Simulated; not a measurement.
Crystal: LaS.

```
La S
1.0
     0.00000    2.92700    2.92700
     2.92700    0.00000    2.92700
     2.92700    2.92700    0.00000
La S
1 1
Direct
  0.00000 0.00000 0.00000
  0.50000 0.50000 0.50000
```

| Item | Value |
| --- | --- |
| Program | unnamed code |
| Task | relaxation of cell and atoms |
| Functional | PBEsol |
| Dispersion | D3(BJ)-ATM |
| Potentials or basis | built-in PAW |
| Cutoff | 420 eV (not typed: the program's choice for these potentials) |
| k mesh | 8 × 8 × 8 |
| Occupations | fermi-dirac, width 0.05 eV |
| Spin | no spin polarisation |

At the start: volume 25.08 Å³/atom.

**Question.** Where does the relaxation end?

**Answer.** It ends after 5 steps and the volume is 23.75 Å³/atom (-5.3 %); space group Fm-3m (No. 225, to 0.05 Å).

The path:
```
step  energy change (eV)  largest force (eV/Å)  volume (Å³)
   1              0.0000                0.0000        50.15
   2             -0.0398                0.0000        47.83
   3             -0.0405                0.0000        47.47
   4             -0.0405                0.0000        47.50
   5             -0.0404                0.0000        47.50
```

Final structure:
```
La S
1.0
     0.00000    2.87454    2.87454
     2.87454    0.00000    2.87454
     2.87454    2.87454    0.00000
La S
1 1
Direct
  0.00000 0.00000 0.00000
  0.50000 0.50000 0.50000
```

Caveat: the plane-wave basis is chosen anew once the cell has moved, so the energies of steps on either side of that aren't comparable; pairwise dispersion overbinds metals, which lowers pressure and volume; the PAW data sets come from PBE, with cores solved anew for the run's functional, which leaves a small shift of forces and pressure.

Run time: the run behind this (2 atoms in its input) took 5.2 s (wall time) on 2 threads of Arm Neoverse V1, with a peak memory of 0.33 GiB. Command: `dft run input.yaml --threads 2 --pin off --max-ram 5632MiB --backend cpu --events-out ev --progress --plain --runs-dir out`. The host was shared with other jobs. The program was a development build.
